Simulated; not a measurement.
The cell comes from COD entry 9009880, which wasn't checked; take it as a given geometry.

Below is the log of a run of the program.

```
basis.fft_grid_basis auto: the FFT boxes are laid along the combinations [[1, 0, -1], [0, 1, -1], [0, 0, 1]] of the cell's own vectors, 2.800, 2.800 and 5.007 Å long. The dense box has 24×24×45 points. Along the cell's own vectors, as sized, it would have 45×45×45, 3.52 times as many. Of the 12 symmetry operations that the crystal satisfies within crystal.symmetry.tolerance (time reversal apart; of a slab, those that keep its plane) the dense box along the cell's own vectors carries 12, and the one as laid loses 8 of those. basis.fft_grid_basis: typed keeps the cell's own vectors: state it where this run's energies or levels are differenced outside the engine with another run's, or held beside a run that keeps those vectors.
hamiltonian.pseudopotentials.datasets: crystal makes datasets for this crystal and solves the spheres of its atoms anew in each pass: cutoff 420.0 eV, the density's 2520.0 eV; for an error of 0.50 meV an atom under PBE, 2.0 meV for the cell; an energy difference from a run of another recipe may be off by several times the error for the cell, under r2SCAN by more, where some 0.1 meV an atom stays at smaller errors; Li in spheres of 1.090 Å, 1 of its electrons in bands, 2 on its site; O in spheres of 1.021 Å, 6 of its electrons in bands; Al in spheres of 0.878 Å, 3 of its electrons in bands, 8 on its site; only band paths and densities of states list, in semicore columns, the levels of the semicore shells that are solved separately: 1s of Li, 2s of Al, 2p of Al
Engine: dft
Pseudopotentials: kind: all_electron
Pseudopotential: Li, paw, valence charge 3, recommended cutoff 420 eV (normal), Koelling and Harmon's equation, gaussian nucleus
Pseudopotential: Al, paw, valence charge 11, recommended cutoff 420 eV (normal), Koelling and Harmon's equation, gaussian nucleus
Pseudopotential: O, paw, valence charge 6, recommended cutoff 420 eV (normal), Koelling and Harmon's equation, gaussian nucleus
Functional definition: PBE
  parameter kappa = 0.804
  parameter beta = 0.06672455060314922
  exchange = pbe_x(kappa = kappa, mu = beta*pi^2/3)
  correlation = pbe_c(beta = beta)
Crystal: 4 atoms, lattice volume = 32.181 Å³
Basis set: ecut = 420 eV, 645 PW (Γ), FFT grids on a1−a3, a2−a3, a3, exchange–correlation on 48×48×90 points (8 copies of the dense FFT grid, shifted against one another)
Bands: 12, of which v1, the nominal top of the filled ones, is band 8 counted from 1 (7 counted from 0)
Symmetry: 12 space group operations
Space group: R-3m (ITA 166), of the structure as read, at distance tolerance 3.2e-5 Å
k-points: 189 of 1728
Non-local potential: Li, projectors of the file, l = 0: 1, l = 1: 1
Non-local potential: Al, projectors of the file, l = 0: 1, l = 1: 1
Non-local potential: O, projectors of the file, l = 0: 1, l = 1: 2
PAW form: soft (Blöchl's): semilocal exchange-correlation on the pseudo side does not see the compensation charge
PAW one-centre angular grid: Li, 110 points (default); XC on its mesh's 2043 points in the sphere
PAW one-centre angular grid: Al, 110 points (default); XC on its mesh's 1855 points in the sphere
PAW one-centre angular grid: O, 110 points (default); XC on its mesh's 1951 points in the sphere
Initial density: superposition of atomic densities (neutral atoms: chi_scale 0, normalization atom)
Initial wavefunctions: pseudopotential atomic-orbital guess
Functional: x = pbe(κ = 0.804, μ = 0.2195149727645171), c = pbe(β = 0.06672455060314922)
iter 1 solved again at ethr=5.35e-2 eV; its pass at ethr=1.00e-1 eV (dr2=8.56e0 eV) is discarded
SCF iter   1: F=—  HF=-10917.189890 eV  |F-HF|=—  |Δ(HF+E_count)|=         —  Δρ=1.66e-1  dr2=8.28e0  ethr=5.35e-2  ⟨swp⟩=2.0  Hψ=12844  notcnv=0
preconditioner: auto → none  [insulator: Δε(μ)=8.016 eV  Ē_g=18.730 eV  σ=0.030 eV  W_gap=1.00  n_scr=2 (ndim 8)  ℏωp=26.2 eV  f_vac=0.000  D(μ)=0.00/eV (n_scr^D=0)  ε∞_Penn≈3.0]
SCF iter   2: F=—  HF=-10915.086411 eV  |F-HF|=—  |Δ(HF+E_count)|=    2.10e0  Δρ=7.50e-2  dr2=8.60e-1  ethr=5.17e-2  ⟨swp⟩=3.5  Hψ=6464  notcnv=0  defer=2
iter 3 solved again at ethr=4.02e-4 eV; its pass at ethr=5.38e-3 eV (dr2=6.44e-2 eV) is discarded
SCF iter   3: F=—  HF=-10914.794095 eV  |F-HF|=—  |Δ(HF+E_count)|=   2.92e-1  Δρ=1.83e-2  dr2=6.56e-2  ethr=4.02e-4  ⟨swp⟩=2.7  Hψ=11664  notcnv=0  defer=124
SCF iter   4: F=—  HF=-10914.820775 eV  |F-HF|=—  |Δ(HF+E_count)|=   2.67e-2  Δρ=2.41e-3  dr2=3.10e-3  ethr=4.02e-4  ⟨swp⟩=2.9  Hψ=4724  notcnv=0  defer=71
SCF iter   5: F=—  HF=-10914.820853 eV  |F-HF|=—  |Δ(HF+E_count)|=   7.76e-5  Δρ=6.07e-4  dr2=8.25e-5  ethr=1.94e-5  ⟨swp⟩=3.6  Hψ=6089  notcnv=0  defer=117
SCF iter   6: F=—  HF=-10914.820866 eV  |F-HF|=—  |Δ(HF+E_count)|=   1.25e-5  Δρ=1.60e-4  dr2=4.32e-6  ethr=5.16e-7  ⟨swp⟩=3.3  Hψ=5441  notcnv=0  defer=38
SCF iter   7: F=—  HF=-10914.820869 eV  |F-HF|=—  |Δ(HF+E_count)|=   3.22e-6  Δρ=3.40e-5  dr2=3.25e-7  ethr=2.70e-8  ⟨swp⟩=3.1  Hψ=5359  notcnv=0  defer=28
SCF iter   8: F=-10914.820869 eV  HF=-10914.820869 eV  |F-HF|=2.35e-9  |Δ(HF+E_count)|=   1.35e-7  Δρ=5.17e-6  dr2=4.26e-9  ethr=2.03e-9  ⟨swp⟩=3.2  Hψ=4712  notcnv=0  defer=18
SCF 1 converged in 8 iterations: F = -10914.820870 eV  dr2 = 4.26e-9
  Residual-converged pass: ⟨swp⟩=3.0  Hψ=5116  notcnv=0  max |occ|·‖R‖ = 6.6e-6 eV (tolerance 6.7e-6 eV)  dr2=4.09e-9  dr2_onsite=8.03e-9  max |Δocc| = 0.0e0
  greatest PAW one-centre occupation: 0.850 electrons in one spin orbital (limit 2), on the O atom at site 3 (counted from 0), in its partial waves of l = 0
NSCF: frozen V_eff on 65 k-points
SCF converged after 8 iterations
Free energy (F): -10914.820870 eV
Harris-Foulkes:  -10914.820870 eV  (|F-HF|=2.35e-9)
Internal energy: -10914.820870 eV  (E = F + TS)
E sigma→0 (E₀):  -10914.820870 eV
Past the cutoff: the bands carry plane waves up to 1.75 times it, of which those up to 1.5 times it add -0.000070 eV an atom, each by itself; the spheres take 0.000055 eV an atom off the energy for waves past 1.75 times it
By the cutoff:   a pressure is off by up to 0.007 GPa (1.2 times the spheres' own share and the shells' term, over an atom's volume, and 0.004 GPa: a bound that held against runs at twice the plane waves)
Past the cutoffs: a stress includes 0.0048 GPa for waves and charges beyond them, in addition to the slope of what the spheres take
In the spheres:  the bands' charges fall short by 2.9e-7 e at most (sound up to 1e-3), those of shells solved beside the bands by 3.3e-7 e (sound up to 5e-4)
Fermi energy:    10.710693 eV
--- Per-component energies (eV) ---
  The terms above E_closure are by the made datasets' own strengths, without shells solved beside the bands.
--- Forces (eV/Å), atoms counted from 1 ---
  atom   1  Li    -0.00000000     0.00000000    -0.00000000
  atom   2  Al     0.00000000     0.00000000    -0.00000000
  atom   3  O     -0.00000000    -0.00000000     0.55685296
  atom   4  O      0.00000000     0.00000000    -0.55685296
  max |Σ_I F_I| component: 3.21e-30 eV/Å
--- Stress (GPa, compression-positive) ---
        6.196633       0.000000       0.000000
        0.000000       6.196633      -0.000000
        0.000000      -0.000000       6.482887
  P = ⅓ Tr σ = 6.2921 GPa (62.921 kbar)
  It holds what live shells' own plane waves past their cutoff add
--- PAW observables at the nuclei: V_zz in 10²¹ V/m², potentials from the cell's mean, atoms counted from 1 ---
  atom   1  Li V_zz =    -0.007641   η = 0.0000   by run symmetry: allowed
            electrostatic potential = -171.587382 V   contact ρ = 94.496054 e/Å³
  atom   2  Al V_zz =    +0.733181   η = 0.0000   by run symmetry: allowed
            electrostatic potential = -1229.954000 V   contact ρ = 10084.671441 e/Å³
  atom   3  O  V_zz =    -1.362579   η = 0.0000   by run symmetry: allowed
            electrostatic potential = -623.763710 V   contact ρ = 2155.249316 e/Å³
  atom   4  O  V_zz =    -1.362579   η = 0.0000   by run symmetry: allowed
            electrostatic potential = -623.763710 V   contact ρ = 2155.249316 e/Å³
--- Band table (eV; the first three rows and the last of 189) ---
  k-point 0: bands = ["-11.2847", "-9.1573", "2.5447", "6.4188", "6.4188", "7.2161", "7.2674", "7.2674", "13.9215", "15.7930"]
  k-point 1: bands = ["-11.1942", "-9.1160", "2.6196", "5.9053", "6.3402", "6.8769", "7.2084", "7.3450", "14.2865", "16.1647"]
  k-point 2: bands = ["-10.9323", "-9.0063", "2.8296", "4.8844", "5.9849", "6.1367", "7.0466", "7.3550", "15.1322", "17.0501"]
  k-point 188: bands = ["-11.1973", "-9.3276", "3.6275", "5.7331", "6.4635", "6.4635", "7.2063", "7.2063", "14.9126", "16.2010"]
```

The cell and starting positions:

```
CELL_PARAMETERS angstrom
1.40015 0.80838 4.73867
-1.40015 0.80838 4.73867
0.00000 -1.61675 4.73867
ATOMIC_POSITIONS crystal
Li 0.00000 0.00000 0.00000
Al 0.50000 0.50000 0.50000
O 0.23750 0.23750 0.23750
O 0.76250 0.76250 0.76250
```

Parts of the input that the log doesn't repeat:

```yaml
  band_path:
    path:
      - [0.0, 0.0, 0.0]
      - [0.5, 0.5, 0.5]
      - [0.8139323582, 0.1860676418, 0.5]
      - [0.5, -0.1860676418, 0.1860676418]
      - [0.5, 0.0, 0.0]
      - [0.0, 0.0, 0.0]
      - [0.3430338209, -0.3430338209, 0.0]
      - [0.6569661791, 0.0, 0.3430338209]
      - [0.5, 0.0, 0.5]
    npoints: 8
output:
  forces: true
  stress: true
  eigenvalues: true
  efg: { contact_densities: true }
```

Write the input that produced this log.


```yaml
crystal:
  lattice:
    - [1.4001497969, 0.8083768621, 4.73867]
    - [-1.4001497969, 0.8083768621, 4.73867]
    - [0.0, -1.6167537243, 4.73867]
  atoms:
    - { symbol: Li, position: [0.0, 0.0, 0.0] }
    - { symbol: Al, position: [0.5, 0.5, 0.5] }
    - { symbol: O, position: [0.2375, 0.2375, 0.2375] }
    - { symbol: O, position: [0.7625, 0.7625, 0.7625] }
kpoints:
  mp_grid: { grid: [12, 12, 12] }
  band_path:
    path:
      - [0.0, 0.0, 0.0]
      - [0.5, 0.5, 0.5]
      - [0.8139323582, 0.1860676418, 0.5]
      - [0.5, -0.1860676418, 0.1860676418]
      - [0.5, 0.0, 0.0]
      - [0.0, 0.0, 0.0]
      - [0.3430338209, -0.3430338209, 0.0]
      - [0.6569661791, 0.0, 0.3430338209]
      - [0.5, 0.0, 0.5]
    npoints: 8
scf:
  occupations: { method: fermi_dirac, width: 0.03 }
hamiltonian:
  xc: pbe
  pseudopotentials: { kind: all_electron, datasets: crystal }
output:
  forces: true
  stress: true
  eigenvalues: true
  efg: { contact_densities: true }
```
This is the input that was run; digits and keys that the log doesn't show could differ in an equivalent one.

Cost: the run behind this (4 atoms in its input) took 32 s on one thread (processor not recorded). The program was a development build.
